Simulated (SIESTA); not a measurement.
The system is BaSi2.

```
Ba Si
1.0
     4.06203    0.00000    0.00000
    -2.03101    3.51782    0.00000
     0.00000    0.00000    5.40911
Ba Si
1 2
Cartesian
  0.0000 0.0000 0.0000
  0.0000 2.3452 2.3571
  2.0310 1.1726 3.0520
```

The cell is a database's computed one.

Base run:

* Program: SIESTA 5.4.2
* Functional: PBE
* Potentials or basis: PseudoDojo 0.4 standard (PBE files)
* Basis: TZP (energy shift 0.002 Ry; d shell added on Ba)
* Grid cutoff: 500 Ry
* Energy shift: 0.002 Ry
* k mesh: 8 × 8 × 5
* Occupations: fermi-dirac, width 0.05 eV
* Spin: no spin polarisation

Its results: band gap on the k mesh none (metal or under the smearing width); pressure 0.4 GPa; largest force 0.102 eV/Å.

Question: The run is repeated on the same cell with these changes: functional from PBE to vdW-DF-cx; basis from TZP (energy shift 0.002 Ry; d shell added on Ba) to DZP (energy shift 0.002 Ry; d shell added on Ba). What comes out?

Answer: Band gap on the k mesh none (metal or under the smearing width); pressure -0.8 GPa; largest force 0.191 eV/Å.

Several settings changed at once, so the effect can't be laid on one alone.

Caveats: this set's barium file shifts pressures by up to 1 GPa against other sets; semicore shells carry a single zeta, which can move pressures by several GPa and volumes by a few percent; spin-orbit coupling is left out, which moves the levels of the heavy elements; the basis of atomic orbitals isn't converged, which shifts pressures, moduli and gaps; the potentials were made for another functional, which shifts forces and pressure (some runs).

Wall time of the runs with 3 atoms in the input: PBE band structure, 62 s; vdW-DF-cx band structure, 66 s. They ran on one thread of Arm Neoverse V1. Launch command: `siesta BaSi2.fdf > BaSi2.out 2>&1`. This isn't a like-for-like benchmark. The hosts were shared with other jobs, which can slow a run.
